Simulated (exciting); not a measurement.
# SnPt3 (Pm-3m) in exciting: a series of runs

One crystal, SnPt3, is run at these levels: LDA, LDA-Wigner; tasks: density of states, band structure.

Program: exciting sodium. These are calculated values, not measurements. Logs are shortened: lines on timing, memory, paths and dates and some standing lists are left out, and cuts for length are marked.

### Step 1. The structure

The structure is cubic, space group Pm-3m (No. 221). Conventional cell: a = 4.000 Å, b = 4.000 Å, c = 4.000 Å, α = 90.00°, β = 90.00°, γ = 90.00°. Around Pt (site symmetry 4/mmm) lie 8 Pt at 2.83 Å and 4 Sn at 2.83 Å. Sn (site symmetry m-3m) is surrounded by 12 Pt at 2.83 Å.

### Step 2. Density of states, LDA, spin-orbit coupling, no magnetisation

input.xml reads:

```xml
<input>
  <title>SnPt3</title>
  <structure speciespath="./" tshift="false" cartesian="true">
    <crystal scale="1.88972612463">
      <basevect>4.000000000000 0.000000000000 0.000000000000</basevect>
      <basevect>0.000000000000 4.000000000000 0.000000000000</basevect>
      <basevect>0.000000000000 0.000000000000 4.000000000000</basevect>
    </crystal>
    <species speciesfile="Pt.xml" rmt="2.3">
      <atom coord="3.779452249252 3.779452249252 0.000000000000"/>
      <atom coord="3.779452249252 0.000000000000 3.779452249252"/>
      <atom coord="0.000000000000 3.779452249252 3.779452249252"/>
    </species>
    <species speciesfile="Sn.xml" rmt="2.3">
      <atom coord="0.000000000000 0.000000000000 0.000000000000"/>
    </species>
  </structure>
  <groundstate do="fromscratch" ngridk="5 5 5" rgkmax="8" gmaxvr="14" lmaxapw="10" lmaxmat="10" lmaxvr="8" xctype="LDA_PW" stype="Methfessel-Paxton 1" swidth="0.00183747" nempty="78" ValenceRelativity="iora*" epsengy="1e-05" epspot="1e-05" maxscl="60" outputlevel="high">
    <spin spinorb="true"/>
  </groundstate>
  <properties>
    <dos nwdos="300" winddos="-0.4 0.4" inttype="tetra" ngrdos="100" nsmdos="0" lmirep="true"/>
  </properties>
</input>
```

Potentials or basis: all-electron LAPW+lo, shipped species files, valence relativity iora*.

Run with:

```sh
> OMP_NUM_THREADS=1 exciting_smp
```

INFO.OUT:

```text
================================================================================
EXCITING SODIUM started
[... 10 lines left out ...]

 Lattice vectors (cartesian) :
      7.5589044985      0.0000000000      0.0000000000
      0.0000000000      7.5589044985      0.0000000000
      0.0000000000      0.0000000000      7.5589044985

 Reciprocal lattice vectors (cartesian) :
      0.8312296191      0.0000000000      0.0000000000
      0.0000000000      0.8312296191      0.0000000000
      0.0000000000      0.0000000000      0.8312296191

 Unit cell volume                           :     431.8934076573
 Brillouin zone volume                      :       0.5743320205

 Species :    1 (Pt)
     parameters loaded from                 :    Pt.xml
     name                                   :    platinum
     nuclear charge                         :     -78.00000000
     electronic charge                      :      78.00000000
     atomic mass                            :  355605.43990000
     muffin-tin radius                      :       2.30000000
     # of radial points in muffin-tin       :     450

     atomic positions (cartesian) :
       1 :   3.77945225  3.77945225  0.00000000
       2 :   3.77945225  0.00000000  3.77945225
       3 :   0.00000000  3.77945225  3.77945225

 Species :    2 (Sn)
     parameters loaded from                 :    Sn.xml
     name                                   :    tin
     nuclear charge                         :     -50.00000000
     electronic charge                      :      50.00000000
     atomic mass                            :  216395.09200000
     muffin-tin radius                      :       2.30000000
     # of radial points in muffin-tin       :     400

     atomic positions (cartesian) :
       1 :   0.00000000  0.00000000  0.00000000

 Total number of atoms per unit cell        :       4

 Spin treatment                             :    spin-polarised
 Spin-orbit coupling is included
 Global magnetic field (cartesian) :        0.00000000   0.00000000   0.00000000
 non-collinear magnetisation

 Number of Bravais lattice symmetries       :      48
 Number of crystal symmetries               :      48

 k-point grid                               :       5    5    5
 Total number of k-points                   :      10
 k-point set is reduced with crystal symmetries

 R^MT_min * |G+k|_max (rgkmax)              :       8.00000000
 Species with R^MT_min                      :       1 (Pt)
 Maximum |G+k| for APW functions            :       3.47826087
 Maximum |G| for potential and density      :      14.00000000
 Polynomial order for pseudochg. density    :       9

 G-vector grid sizes                        :      36    36    36
 Total number of G-vectors                  :   20005

 Maximum angular momentum used for
     APW functions                          :      10
     computing H and O matrix elements      :      10
     potential and density                  :       8
     inner part of muffin-tin               :       2

 Total nuclear charge                       :    -284.00000000
 Total electronic charge                    :     284.00000000
 Total core charge                          :     174.00000000
 Total valence charge                       :     110.00000000

 Effective Wigner radius, r_s               :       0.71338374

 Number of empty states                     :      78
 Total number of valence states             :     268

 Maximum Hamiltonian size                   :     408
 Maximum number of plane-waves              :     313
 Total number of local-orbitals             :      95

 Exchange-correlation type                  :       3
     Perdew-Wang, Phys. Rev. B 45, 13244 (1992)

 Smearing scheme                            :    Methfessel-Paxton order 1, Phys. Rev. B 40, 3616 (1989)
 Smearing width                             :       0.00183747

[... 7 lines left out ...]
* Groundstate module started                                                   *
********************************************************************************
 Output level for this task is set to high

++++++++++++++++++++++++++++++++++++++++++++++++++++++++++++++++++++++++++++++++
[... 5 lines left out ...]
+ SCF iteration number :    1                                                  +
++++++++++++++++++++++++++++++++++++++++++++++++++++++++++++++++++++++++++++++++
 Total energy                               :    -61410.77882371
 _______________________________________________________________
 Fermi energy                               :         0.51473423
 Kinetic energy                             :     69821.21675328
 Coulomb energy                             :   -130032.17456742
 Exchange energy                            :     -1170.56932920
 Correlation energy                         :       -29.25168036
 No external B-field energy in total energy
 Sum of eigenvalues                         :    -37645.53427142
 Effective potential energy                 :   -107466.75102470
 Coulomb potential energy                   :   -105874.15420585
 xc potential energy                        :     -1592.59681884
 xc effective B-field energy                :        -0.00000001
 External B-field energy                    :         0.00000000
 Hartree energy                             :     19124.54562773
 Electron-nuclear energy                    :   -144123.24546131
 Nuclear-nuclear energy                     :     -5033.47473385
 Madelung energy                            :    -77095.09746450
 Core-electron kinetic energy               :         0.00000000

 DOS at Fermi energy (states/Ha/cell)       :       103.27993946

 Electron charges :
     core                                   :       174.00000000
     core leakage                           :         0.00712840
     valence                                :       110.00000000
     interstitial                           :         9.82098014
     charge in muffin-tin spheres :
                  atom     1    Pt          :        75.57829470
                  atom     2    Pt          :        75.57829470
                  atom     3    Pt          :        75.57829470
                  atom     4    Sn          :        47.44413577
     total charge in muffin-tins            :       274.17901986
     total charge                           :       284.00000000

 Moments :
     interstitial                 :    -0.00000000    -0.00000000     0.00000000
     moment in muffin-tin spheres :
         atom     1    Pt         :     0.00000000     0.00000000    -0.00000000
         atom     2    Pt         :     0.00000000     0.00000000     0.00000000
         atom     3    Pt         :    -0.00000000     0.00000000     0.00000000
         atom     4    Sn         :     0.00000000     0.00000000     0.00000000
     total moment in muffin-tins  :    -0.00000000     0.00000000    -0.00000000
     total moment                 :    -0.00000000     0.00000000    -0.00000000
[... 1168 lines left out ...]
 DOS at Fermi energy (states/Ha/cell)       :       169.05989782

 Electron charges :
     core                                   :       174.00000000
     core leakage                           :         0.00668690
     valence                                :       110.00000000
     interstitial                           :         9.16362505
     charge in muffin-tin spheres :
                  atom     1    Pt          :        75.80928050
                  atom     2    Pt          :        75.80928050
                  atom     3    Pt          :        75.80928050
                  atom     4    Sn          :        47.40853345
     total charge in muffin-tins            :       274.83637495
     total charge                           :       284.00000000

 Moments :
     interstitial                 :    -0.00000000     0.00000000     0.00000000
     moment in muffin-tin spheres :
         atom     1    Pt         :     0.00000000     0.00000000     0.00000000
         atom     2    Pt         :     0.00000000    -0.00000000     0.00000000
         atom     3    Pt         :     0.00000000     0.00000000     0.00000000
         atom     4    Sn         :     0.00000000     0.00000000    -0.00000000
     total moment in muffin-tins  :     0.00000000    -0.00000000     0.00000000
     total moment                 :    -0.00000000    -0.00000000     0.00000000

 RMS change in effective potential (target) :  0.144343E-08  ( 0.100000E-04)
 Absolute change in total energy   (target) :  0.396699E-05  ( 0.100000E-04)
 Charge distance                   (target) :  0.744895E-09  ( 0.100000E-04)

++++++++++++++++++++++++++++++++++++++++++++++++++++++++++++++++++++++++++++++++
| Convergency criteria checked for the last 2 iterations                       +
| Convergence targets achieved. Performing final SCF iteration                 +
++++++++++++++++++++++++++++++++++++++++++++++++++++++++++++++++++++++++++++++++
 Total energy                               :    -61483.27339626
 _______________________________________________________________
 Fermi energy                               :         0.44751267
 Kinetic energy                             :     69772.26378310
 Coulomb energy                             :   -130054.56679843
 Exchange energy                            :     -1171.69076166
 Correlation energy                         :       -29.27961928
 No external B-field energy in total energy
 Sum of eigenvalues                         :    -37675.76250500
 Effective potential energy                 :   -107448.02628810
 Coulomb potential energy                   :   -105853.90507363
 xc potential energy                        :     -1594.12121444
 xc effective B-field energy                :        -0.00000003
 External B-field energy                    :         0.00000000
 Hartree energy                             :     19167.18699095
 Electron-nuclear energy                    :   -144188.27905553
 Nuclear-nuclear energy                     :     -5033.47473385
 Madelung energy                            :    -77127.61426161
 Core-electron kinetic energy               :         0.00000000

 DOS at Fermi energy (states/Ha/cell)       :       169.05991662

 Electron charges :
     core                                   :       174.00000000
     core leakage                           :         0.00668690
     valence                                :       110.00000000
     interstitial                           :         9.16362508
     charge in muffin-tin spheres :
                  atom     1    Pt          :        75.80928049
                  atom     2    Pt          :        75.80928049
                  atom     3    Pt          :        75.80928049
                  atom     4    Sn          :        47.40853346
     total charge in muffin-tins            :       274.83637492
     total charge                           :       284.00000000

 Moments :
     interstitial                 :    -0.00000000     0.00000000     0.00000000
     moment in muffin-tin spheres :
         atom     1    Pt         :     0.00000000     0.00000000    -0.00000000
         atom     2    Pt         :     0.00000000     0.00000000     0.00000000
         atom     3    Pt         :    -0.00000000     0.00000000     0.00000000
         atom     4    Sn         :     0.00000000     0.00000000    -0.00000000
     total moment in muffin-tins  :    -0.00000000     0.00000000    -0.00000000
     total moment                 :    -0.00000000     0.00000000    -0.00000000

++++++++++++++++++++++++++++++++++++++++++++++++++++++++++++++++++++++++++++++++
[... 9 lines left out ...]
| EXCITING SODIUM stopped                                                      =
================================================================================
```

Wall time 6.4 min (1 thread of Intel Xeon 6975P-C (Granite Rapids), shared host); peak memory 0.26 GiB.

What came out:

- Band gap on the k mesh: none (metal or under the smearing width)
- All electrons inside the program's atomic spheres: Pt 75.81; Sn 47.41 (radii Pt 2.3, Sn 2.3 bohr)

States per cell in windows of 1 eV (zero at the Fermi level; states under -8 eV left out):
| from (eV) | total | Pt3 d | Pt2 d | Pt1 d | Sn4 p | Pt2 s | Pt3 s |
| --- | --- | --- | --- | --- | --- | --- | --- |
| -8.0 | 1.77 | 0.14 | 0.15 | 0.15 | 0.10 | 0.13 | 0.05 |
| -7.0 | 2.29 | 0.21 | 0.38 | 0.38 | 0.11 | 0.07 | 0.12 |
| -6.0 | 5.74 | 1.09 | 1.44 | 1.13 | 0.18 | 0.03 | 0.02 |
| -5.0 | 5.59 | 1.56 | 1.05 | 1.14 | 0.14 | 0.02 | 0.01 |
| -4.0 | 3.07 | 0.87 | 0.54 | 0.68 | 0.05 | 0.01 | 0.01 |
| -3.0 | 5.85 | 1.69 | 1.43 | 1.44 | 0.04 | 0.01 | 0.01 |
| -2.0 | 4.67 | 0.92 | 1.17 | 1.44 | 0.03 | 0.01 | 0.01 |
| -1.0 | 2.09 | 0.40 | 0.64 | 0.74 | 0.02 | 0.00 | 0.00 |
| 0.0 | 1.47 | 0.41 | 0.43 | 0.16 | 0.09 | 0.01 | 0.03 |
| 1.0 | 1.95 | 0.34 | 0.35 | 0.23 | 0.14 | 0.02 | 0.11 |
| 2.0 | 1.05 | 0.13 | 0.11 | 0.10 | 0.09 | 0.03 | 0.03 |
| 3.0 | 1.38 | 0.09 | 0.13 | 0.11 | 0.12 | 0.05 | 0.07 |
| 4.0 | 1.57 | 0.14 | 0.11 | 0.12 | 0.12 | 0.11 | 0.08 |
| 5.0 | 1.05 | 0.08 | 0.07 | 0.08 | 0.13 | 0.07 | 0.06 |
| 6.0 | 1.49 | 0.09 | 0.09 | 0.09 | 0.17 | 0.13 | 0.09 |
| 7.0 | 2.14 | 0.12 | 0.12 | 0.11 | 0.23 | 0.10 | 0.06 |

Caveat: total energies with spin-orbit coupling aren't reliable in this program, so none is listed and the log's shouldn't be used; the tetrahedron DOS on this energy grid can lose part of the weight of narrow d or f bands.

### Step 3. Band structure, LDA-Wigner

run_exciting.py reads:

```python
import subprocess
import xml.etree.ElementTree as ET
from ase.io import read
from ase.units import Bohr

atoms = read("SnPt3.cif")
rmt = {'Pt': 2.3, 'Sn': 2.3}  # bohr
tasks = """
<groundstate do="fromscratch" ngridk="7 7 7" rgkmax="8" gmaxvr="14" lmaxapw="6" lmaxmat="6" lmaxvr="6" stype="Fermi Dirac" swidth="0.00499791" nempty="26" ValenceRelativity="iora*" epsengy="1e-05" epspot="1e-05" maxscl="60" outputlevel="low" cfdamp="0.1">
  <libxc exchange="XC_LDA_X" correlation="XC_LDA_C_WIGNER"/>
</groundstate>
<properties>
  <bandstructure>
    <plot1d>
      <path steps="120">
        <point coord="0 0 0" label="G"/>
        <point coord="0 0.5 0" label="X"/>
        <point coord="0.5 0.5 0" label="M"/>
        <point coord="0 0 0" label="G"/>
        <point coord="0.5 0.5 0.5" label="R"/>
        <point coord="0 0.5 0" label="X" breakafter="true"/>
        <point coord="0.5 0.5 0" label="M"/>
        <point coord="0.5 0.5 0.5" label="R"/>
      </path>
    </plot1d>
  </bandstructure>
  <dos nwdos="300" winddos="-0.6 0.5" inttype="tetra" ngrdos="100" nsmdos="2"/>
  <chargedensityplot>
    <plot3d>
      <box grid="20 20 20">
        <origin coord="0 0 0"/>
        <point coord="1 0 0"/>
        <point coord="0 1 0"/>
        <point coord="0 0 1"/>
      </box>
    </plot3d>
  </chargedensityplot>
  <elfplot>
    <plot3d>
      <box grid="20 20 20">
        <origin coord="0 0 0"/>
        <point coord="1 0 0"/>
        <point coord="0 1 0"/>
        <point coord="0 0 1"/>
      </box>
    </plot3d>
  </elfplot>
  <exccplot>
    <plot3d>
      <box grid="20 20 20">
        <origin coord="0 0 0"/>
        <point coord="1 0 0"/>
        <point coord="0 1 0"/>
        <point coord="0 0 1"/>
      </box>
    </plot3d>
  </exccplot>
</properties>
"""

root = ET.Element("input")
ET.SubElement(root, "title").text = "SnPt3"
structure = ET.SubElement(root, "structure", speciespath="./", tshift="false")
crystal = ET.SubElement(structure, "crystal", scale="1.0")
for vector in atoms.cell / Bohr:
    ET.SubElement(crystal, "basevect").text = " ".join(f"{x:.12f}" for x in vector)
symbols = atoms.get_chemical_symbols()
for element in dict.fromkeys(symbols):
    species = ET.SubElement(structure, "species", speciesfile=element + ".xml", rmt=str(rmt[element]))
    for symbol, position in zip(symbols, atoms.get_scaled_positions(wrap=False)):
        if symbol == element:
            ET.SubElement(species, "atom", coord=" ".join(f"{x:.12f}" for x in position))
root.extend(ET.fromstring("<tasks>" + tasks + "</tasks>"))
ET.indent(root)
ET.ElementTree(root).write("input.xml")
subprocess.run(["exciting_smp"], check=True)
```

SnPt3.cif reads:

```cif
data_SnPt3
_cell_length_a 4.00000000
_cell_length_b 4.00000000
_cell_length_c 4.00000000
_cell_angle_alpha 90.00000000
_cell_angle_beta 90.00000000
_cell_angle_gamma 90.00000000
_space_group_name_H-M_alt 'P1'
_space_group_name_Hall 'P 1'
_space_group_IT_number 1
loop_
_space_group_symop_operation_xyz
'x,y,z'
loop_
_atom_site_label
_atom_site_type_symbol
_atom_site_symmetry_multiplicity
_atom_site_Wyckoff_symbol
_atom_site_fract_x
_atom_site_fract_y
_atom_site_fract_z
_atom_site_occupancy
Pt1 Pt 1 a 0.5000000000 0.5000000000 0.0000000000 1
Pt2 Pt 1 a 0.5000000000 0.0000000000 0.5000000000 1
Pt3 Pt 1 a 0.0000000000 0.5000000000 0.5000000000 1
Sn1 Sn 1 a 0.0000000000 0.0000000000 0.0000000000 1
```

Potentials or basis: all-electron LAPW+lo, shipped species files, valence relativity iora*.

Run with:

```sh
> OMP_NUM_THREADS=1 python run_exciting.py
```

Wall time 1.7 min (1 thread of Intel Xeon 6975P-C (Granite Rapids), shared host); peak memory 0.09 GiB.

These settings aren't checked as converged (typed here: cfdamp = 0.1; lmaxapw = 6; lmaxmat = 6; lmaxvr = 6): the numbers below hold their error.

What came out:

```
Band gap on the k mesh               : none (metal or under the smearing width)
Density of states at the Fermi level : 1.08 states/eV per cell
```

Caveat: the tetrahedron DOS on this energy grid can lose part of the weight of narrow d or f bands; spin-orbit coupling is left out, which moves the levels of the heavy elements.
